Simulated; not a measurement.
The system is BaZn2Sb2.

```
Ba Sb Zn
1.0
    -2.34974    2.34974   10.53241
     2.34974   -2.34974   10.53241
     2.34974    2.34974  -10.53241
Ba Sb Zn
1 2 2
Direct
  0.87096 0.87096 0.00000
  0.33330 0.33330 0.00000
  0.68220 0.68220 0.00000
  0.24667 0.74667 0.50000
  0.74667 0.24667 0.50000
```

The cell comes from a database or a generator and needn't be the stable form of this composition.

```yaml
Program: an electronic-structure code
Task: single point
Functional: PBE
Potentials_or_basis: built-in PAW
Cutoff: "420 eV (not typed: the program's choice for these potentials)"
k_mesh: 8 × 8 × 8
Occupations: fermi-dirac, width 0.05 eV
Spin: no spin polarisation
```

On this cell: pressure -0.4 GPa; largest force 0.084 eV/Å; band gap on the k mesh none (metal or under the smearing width).

The same run follows on a disturbed copy (atoms moved at random, drawn with an rms of 0.05 Å):

```xyz
5
Lattice="-2.3497 2.3497 10.5324 2.3497 -2.3497 10.5324 2.3497 2.3497 -10.5324" Properties=species:S:1:pos:R:3 pbc="T T T"
Ba   -0.0305    0.0564   18.3016
Sb   -0.0416    0.0213    6.9735
Sb    0.0268    0.0102   14.3640
Zn    2.3743   -0.0322    5.1919
Zn    0.0120    2.3649    5.2253
```

Task: What changes?

Result: The energy (extrapolated to zero smearing) moves by +4.4 meV/atom; pressure -0.2 GPa; largest force 0.273 eV/Å; band gap on the k mesh none (metal or under the smearing width).

Forces on the atoms (eV/Å):
```
Ba   0.014 -0.171  0.061
Sb   0.086  0.094  0.241
Sb  -0.079 -0.132  0.008
Zn  -0.042  0.231 -0.113
Zn   0.022 -0.021 -0.198
```

Stress tensor (GPa, compression positive):
```
-0.37  0.01  0.21
 0.01 -0.32 -0.06
 0.21 -0.06  0.11
```

Timing: of two timed runs behind this (PBE single point; inputs of 5 atoms), the shorter took 81 s of wall time and the longer 5.4 min, on 2 threads of Intel Xeon at 2.5 GHz (Skylake/Cascade Lake). Launch command: `dft run input.yaml --threads 2 --pin off --max-ram 5120MiB --backend cpu --events-out ev --progress --plain --runs-dir out`. The hosts were shared, and the program was a development build.
